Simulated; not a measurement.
Set up this calculation, as the native input.

| Quantity | Value |
| --- | --- |
| Task | phonons |
| Functional | PBE |
| Potentials or basis | built-in PAW |
| Cutoff | 420 eV (not typed: the program's choice for these potentials) |
| k mesh | 8 × 8 × 8 |
| Occupations | fermi-dirac, width 0.05 eV |
| Spin | no spin polarisation |
| q mesh | 2 × 2 × 2 |
| Path | [["G", "M", "K", "G", "A", "L", "H", "A"], ["L", "M"], ["K", "H"]] |
| Points for each segment of the path | 8 |

HfS:

```
Hf S
1.0
     3.38520    0.00000    0.00000
    -1.69260    2.93167    0.00000
     0.00000    0.00000    3.42924
Hf S
1 1
Direct
  0.00000 0.00000 0.00000
  0.66667 0.33333 0.50000
```

The cell comes from a database or a generator and needn't be the stable form of this composition.

These files were run (other wordings do the same):

input.yaml

```yaml
crystal:
  lattice:
    - [3.3851959966, 0.0, 0.0]
    - [-1.6925979983, 2.9316657298, 0.0]
    - [0.0, 0.0, 3.42923596]
  atoms:
    - { symbol: Hf, position: [0.0, 0.0, 0.0] }
    - { symbol: S, position: [0.6666666667, 0.3333333333, 0.5] }
hamiltonian:
  xc: pbe
  pseudopotentials: { kind: paw }
kpoints:
  mp_grid: { grid: [8, 8, 8] }
scf:
  occupations: { method: fermi_dirac, width: 0.05 }
phonons:
  method: dfpt
  qmesh: [2, 2, 2]
  temperatures: { t_max: 1000, t_step: 100 }
  qpath:
    path:
      - [[0.0, 0.0, 0.0], [0.5, 0.0, 0.0], [0.3333333333, 0.3333333333, 0.0], [0.0, 0.0, 0.0], [0.0, 0.0, 0.5], [0.5, 0.0, 0.5], [0.3333333333, 0.3333333333, 0.5], [0.0, 0.0, 0.5]]
      - [[0.5, 0.0, 0.5], [0.5, 0.0, 0.0]]
      - [[0.3333333333, 0.3333333333, 0.0], [0.3333333333, 0.3333333333, 0.5]]
    npoints: 8
```

Potentials or basis: built-in PAW.

Command:

```sh
$ dft run input.yaml --threads 2 --pin off --max-ram 5632MiB --backend cpu --events-out ev --progress --plain --runs-dir out
```

It gave:

```json
{
  "Band gap on the k mesh": "none (metal or under the smearing width)",
  "Highest phonon frequency": "357 cm⁻¹"
}
```

Caveat: the q mesh is small, so phonon branches between its points and thermal values are rough.

It took 83 s on 2 threads of Arm Neoverse V1 (shared host), peak memory 0.56 GiB.
